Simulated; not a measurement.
**An input for MnO2**

System: MnO2, the coordinates of a database entry, unrelaxed (space group Pnma); the cell holds 12 atoms. Forces or pressure are large there, so the entry is far from the computed equilibrium and may be faulty or of a sample under other conditions. Source: COD entry 9016028; the sample's temperature and pressure aren't taken into account, and it need not be the stable phase.

Method: DFT, PBE, PAW, plane waves, scalar-relativistic.

```yaml
crystal:
  lattice:
    - [9.32, 0.0, 0.0]
    - [0.0, 2.85, 0.0]
    - [0.0, 0.0, 4.46]
  atoms:
    - { symbol: Mn, position: [0.64, 0.25, 0.48], spin: 4.5 }
    - { symbol: Mn, position: [0.36, 0.75, 0.52], spin: 4.5 }
    - { symbol: Mn, position: [0.14, 0.25, 0.02], spin: 4.5 }
    - { symbol: Mn, position: [0.86, 0.75, 0.98], spin: 4.5 }
    - { symbol: O, position: [0.535, 0.75, 0.29] }
    - { symbol: O, position: [0.465, 0.25, 0.71] }
    - { symbol: O, position: [0.035, 0.75, 0.21] }
    - { symbol: O, position: [0.965, 0.25, 0.79] }
    - { symbol: O, position: [0.785, 0.25, 0.19] }
    - { symbol: O, position: [0.215, 0.75, 0.81] }
    - { symbol: O, position: [0.285, 0.25, 0.31] }
    - { symbol: O, position: [0.715, 0.75, 0.69] }
magnetization:
  spin_polarized: true
hamiltonian:
  xc: pbe
  pseudopotentials: { kind: paw }
basis:
  ecutwfc: 420
kpoints:
  mp_grid: { grid: [2, 7, 4] }
scf:
  occupations: { method: fermi_dirac, width: 0.05 }
  lower_state_search: "off"
  n_extra_bands: 1
  max_iter: 70
output:
  forces: true
  stress: true
```

A semilocal functional without U tends to delocalise d and f electrons, and can give a metal where the real compound is an insulator. Gaps of semilocal functionals run low against measured ones. Only one magnetic start was run, with no search, so the state need not be the lowest.

The run was started with:
```sh
dft run input.yaml --threads 2 --pin off --max-ram 5120MiB --backend cpu --events-out ev --progress --plain --runs-dir out
```

Machine: 2 threads of Arm Neoverse V2, with other jobs on the host.

**Question.** Does the program run this input?

**Answer.** No, it refuses it: inconsistent input (scf.n_extra_bands): n_bands = 55 cannot host the net starting moment |Σ_I m_I| = 18.0000 μB: with N_el = 108 the majority spin channel must hold (N_el + |M|)/2 = 63.0000 electrons at no more than one per band — at least 63 bands (55 bands cap the reachable moment at 2·n_bands − N_el = 2.0000 μB) [...]

**Question.** What has to change?

**Answer.** The setting at fault is “1 band beyond the filled ones”: with Fermi–Dirac smearing of 0.05 eV and the automatic number of bands the same cell converges in 12 iterations, ferromagnetic, site moments Mn1 2.41, Mn2 2.41, Mn3 2.41, Mn4 2.41 μB, total 12.00 μB per cell, a gap of 0.40 eV on the k-mesh.
